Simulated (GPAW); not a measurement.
## TiSe: relaxation of cell and atoms with PBEsol

Crystal: TiSe.

```
Se Ti
1.0
     3.55900    0.00000    0.00000
    -1.77950    3.08218    0.00000
     0.00000    0.00000    6.22000
Se Ti
2 2
Direct
  0.66667 0.33333 0.75000
  0.33333 0.66667 0.25000
  0.00000 0.00000 0.50000
  0.00000 0.00000 0.00000
```

```json
{
  "Program": "GPAW 26.7.0",
  "Task": "relaxation of cell and atoms",
  "Functional": "PBEsol",
  "Potentials or basis": "PAW data sets generated in the run's folder for this functional",
  "Cutoff": "600 eV",
  "Basis": "pw",
  "k mesh": "6 × 6 × 3",
  "Occupations": "fermi-dirac, width 0.05 eV",
  "Spin": "no spin polarisation",
  "Maxiter": "150",
  "Optimizer": "BFGS",
  "Fmax": "0.02 eV/Å",
  "Max steps": "60",
  "Convergence": "density=1e-05 forces=0.0001"
}
```

- Relaxed volume: 16.50 Å³/atom
- Relaxed cell: a = 3.363 Å, b = 3.363 Å, c = 6.737 Å, α = 90.00°, β = 90.00°, γ = 120.00°
- Space group after relaxing (to 0.05 Å): P6_3/mmc (No. 194)
- Energy gained by relaxing: 61.8 meV/atom
- Ionic steps: 8
- Pressure after relaxing: 0.1 GPa
- Band gap on the k mesh: none (metal or under the smearing width)

The path:
| step | energy change (eV) | largest force (eV/Å) | pressure (GPa) | volume (Å³) |
| --- | --- | --- | --- | --- |
| 1 | 0.0000 | 0.0000 | -0.78 | 68.23 |
| 2 | -0.0080 | 0.0000 | -0.75 | 68.17 |
| 3 | -0.2116 | 0.0000 | -0.16 | 66.69 |
| 4 | -0.2147 | 0.0000 | 0.77 | 65.28 |
| 5 | -0.2465 | 0.0000 | 0.17 | 66.03 |
| 6 | -0.2469 | 0.0000 | 0.19 | 65.96 |
| 7 | -0.2470 | 0.0000 | 0.17 | 65.97 |
| 8 | -0.2471 | 0.0000 | 0.10 | 66.00 |

Final structure:
```
Se Ti
1.0
     3.36319    0.00000    0.00000
    -1.68160    2.91261    0.00000
     0.00000    0.00000    6.73737
Se Ti
2 2
Direct
  0.66667 0.33333 0.75000
  0.33333 0.66667 0.25000
  0.00000 0.00000 0.50000
  0.00000 0.00000 0.00000
```

Levels at points of the mesh, in eV from the Fermi level:
```
           k point  band 14  band 15  band 16  band 17  band 18  band 19  band 20  band 21  band 22  band 23
(0.00, 0.00, 0.00)    -2.97    -2.02    -0.72    -0.72    -0.13    -0.13     0.11     0.11     1.22     1.22
(0.50, 0.50, 0.00)    -4.62    -3.85    -2.50    -1.83    -0.88     0.69     1.75     1.88     1.95     2.02
```

Run time: 2.7 min on 1 thread of Arm Neoverse V2 (shared host), peak memory 0.28 GiB.

Caveat: the real-space grid changes only in steps as the cell moves.
